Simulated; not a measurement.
Equilibrium volume of LuTe by functional

```xyz
2
Lattice="0.0000 3.0069 3.0069 3.0069 0.0000 3.0069 3.0069 3.0069 0.0000" Properties=species:S:1:pos:R:3 pbc="T T T"
Lu    0.0000    0.0000    0.0000
Te    3.0069    3.0069    3.0069
```

The cell is the one relaxed in the Materials Project (mp-1254), not relaxed further here; entries there can be hypothetical.

Spin–orbit coupling is left out, though it moves levels of the heavy atoms by tenths of an eV or more.

All-electron LAPW, scalar-relativistic.

Numerical set-up: a Γ-centred 12×12×12 k mesh, Fermi–Dirac smearing of 0.08 eV, basis error target 1 meV/atom, no spin polarisation.

With r²SCAN, a Birch–Murnaghan fit over five volumes gives V0 = 27.27 Å³/atom, B0 = 71.4 GPa and B0′ = 4.34. At the listed cell (27.19 Å³/atom) the functionals give these pressures:

```json
{"functional": "r²SCAN", "P (GPa)": "0.22"}
{"functional": "LDA", "P (GPa)": "-4.24"}
{"functional": "PBEsol", "P (GPa)": "-2.09"}
{"functional": "PBE", "P (GPa)": "1.13"}
```

Task: Taking the stiffness at this cell, B = B0 + B0′P = 72.3 GPa, to hold for all functionals, estimate each one's zero-pressure volume for this shape.

Result: Murnaghan's form from the cell, V0 = V (1 − B0′P/B)^(−1/B0′), gives LDA 25.80, PBEsol 26.46, PBE 27.63 Å³/atom, against 27.27 for r²SCAN; in length, LDA -1.8 %, PBEsol -1.0 %, PBE +0.4 % from r²SCAN. Each functional's own stiffness differs, by 20 to 30 % at times, and the shifts of volume are uncertain by as much.

Cost: 8 timed runs behind this (inputs of 2 atoms) took 25 to 51 s of wall time each (median 36 s), on one thread of Arm Neoverse V1 or Arm Neoverse V2. Launch command: `dft run input.yaml --threads 1 --pin off --max-ram 2048MiB --backend cpu --events-out ev --progress --plain --runs-dir out`. The hosts were shared, and the program was a development build.
